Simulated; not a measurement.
# Cu3Pt: the effect of functional

The system is Cu3Pt.

```
Pt Cu
1.0
     3.75882    0.00000    0.00000
     0.00000    3.75882    0.00000
     0.00000    0.00000    3.75882
Pt Cu
1 3
Direct
  0.00000 0.00000 0.00000
  0.50000 0.50000 0.00000
  0.50000 0.00000 0.50000
  0.00000 0.50000 0.50000
```

The cell isn't the ideal one: volume scaled by 1.04.

Alike in all runs:

| Quantity | Value |
| --- | --- |
| Program | unnamed code |
| Task | single point |
| Potentials or basis | all-electron LAPW, scalar-relativistic |
| Cutoff | 263 eV (chosen from the basis error) |
| Basis error allowed | 0.002 eV/atom |
| k mesh | 7 × 7 × 7 |
| Occupations | fermi-dirac, width 0.05 eV |
| Spin | no spin polarisation |

```tsv
functional	pressure (GPa)
LDA	?
PBEsol	-12.0
r2SCAN	-9.6
```

Question: What does the run with functional LDA give?

Answer: Pressure -17.4 GPa.

Time and hardware: 3 timed runs behind this (inputs of 4 atoms) needed 17 to 24 s of wall time each, on 2 threads of Intel Xeon Platinum 8375C (Ice Lake). The hosts were shared, so the times are rough. The program was a development build.
